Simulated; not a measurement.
**CrB4 (Immm): zero-pressure volume and bulk modulus with LDA**

An exercise on one series of results from a longer session: the logs are not shown, and one member is left open.

Program: an electronic-structure code. Level of theory: DFT LDA, scalar-relativistic, plane waves, PAW. These are calculated values, not measurements.

2 further runs of the same task are left out: 1 that didn't finish, 1 set aside as unsound or not needed. Runs told in other sessions of the task aren't counted.

### The starting structure

It takes space group Immm (No. 71, orthorhombic). Conventional cell: a = 2.859 Å, b = 4.761 Å, c = 5.495 Å, α = 90.00°, β = 90.00°, γ = 90.00°. Cr (site symmetry mmm) has 12 B at 2.10 to 2.21 Å in its first shell of neighbours. B (site symmetry m) has 4 B at 1.73 to 1.86 Å and 3 Cr at 2.10 to 2.21 Å in its first shell of neighbours.

As a file:

```cif
data_structure
_symmetry_space_group_name_H-M 'P 1'
_symmetry_Int_Tables_number 1
_cell_length_a 3.9061
_cell_length_b 3.9061
_cell_length_c 3.9061
_cell_angle_alpha 137.059
_cell_angle_beta 104.908
_cell_angle_gamma 90.612
_cell_volume 37.40
loop_
_atom_site_label
_atom_site_type_symbol
_atom_site_fract_x
_atom_site_fract_y
_atom_site_fract_z
_atom_site_occupancy
Cr1 Cr 0.00000 0.00000 0.00000 1
B1 B 0.85339 0.65777 0.19562 1
B2 B 0.14661 0.34223 0.80438 1
B3 B 0.53785 0.34223 0.19562 1
B4 B 0.46215 0.65777 0.80438 1
```

At PBE, an earlier run found -2.20 GPa for this cell of 7.480 Å³/atom (10×10×10 mesh), metallic, no moment left.

Set-up of the first run:

Input file input.yaml:

```yaml
crystal:
  lattice:
    - [-1.4297201046, 2.3803957518, 2.7472749757]
    - [1.4297201046, -2.3803957518, 2.7472749757]
    - [1.4297201046, 2.3803957518, -2.7472749757]
  atoms:
    - { symbol: Cr, position: [0.0, 0.0, 0.0], spin: 0.05 }
    - { symbol: B, position: [0.8533850912, 0.6577693018, 0.1956157894] }
    - { symbol: B, position: [0.1466149088, 0.3422306982, 0.8043842106] }
    - { symbol: B, position: [0.5378464876, 0.3422306982, 0.1956157894] }
    - { symbol: B, position: [0.4621535124, 0.6577693018, 0.8043842106] }
basis:
  ecutwfc: 420
  ecutrho_ratio: 4
kpoints:
  mp_grid: { grid: [10, 10, 10] }
hamiltonian:
  xc: lda
scf:
  occupations: { method: gaussian, width: 0.05 }
output:
  forces: true
  stress: true
  eigenvalues: true
  populations: true
magnetization:
  spin_polarized: true
relax:
  f_tol: 0.02
  max_steps: 40
  cell: { stress_tol: 0.2, fix: [volume] }
checkpoint:
  read: start.run
  write: ck
  compress: false
  write_wavefunctions: false
  write_every: 100000
```

start.run holds the state of a PBE run on this cell.

The run is started by

```bash
$ dft run input.yaml --threads 4 --pin off --max-ram 8192MiB --backend cpu --events-out ev --progress --plain --runs-dir out
```

Steps of the session up to this table: At the given cell; Stepping to 6.811 Å³/atom; Stepping to 7.111 Å³/atom; Stepping to 7.115 Å³/atom; Volume × 0.98 of the new zero; Volume × 1.02 of the new zero; Volume × 0.96 of the new zero; Volume × 1.04 of the new zero.

One of the session's tables, all rows but one given; the rest of the session is left out.

It belongs to the step «Energy and pressure against volume». 

```
volume (Å³/atom)  energy (meV/atom)  pressure (GPa)
           6.831              11.27           13.12
           6.973               2.72            6.26
           7.115               0.00            0.02
           7.257                  ?               ?
           7.400               9.88          -10.75
```

Estimate the missing values for volume (Å³/atom) = 7.257.

Worked estimate for «energy (meV/atom)». A straight line through the neighbours (7.115, 0.00) and (7.400, 9.88) gives 0.00 + (9.88 − 0.00) × (7.257 − 7.115) / (7.400 − 7.115) = 4.92; a parabola fitted to 3 rows on both sides gives 2.36.

The run gave: energy (meV/atom): 2.55; pressure (GPa): -5.63. In «energy (meV/atom)» the line misses by +2.37 and the parabola by -0.19.

To keep in mind: Warnings in the runs' records: seeded moment not kept.

Wall-clock times with 5 atoms in the input, where recorded: PBE fixed-volume relaxation, 16 s; LDA fixed-volume relaxation (8 runs), 15 to 25 s each. They ran on 4 threads of Arm Neoverse V2. This isn't a like-for-like benchmark. The hosts were shared, and the program was a development build.
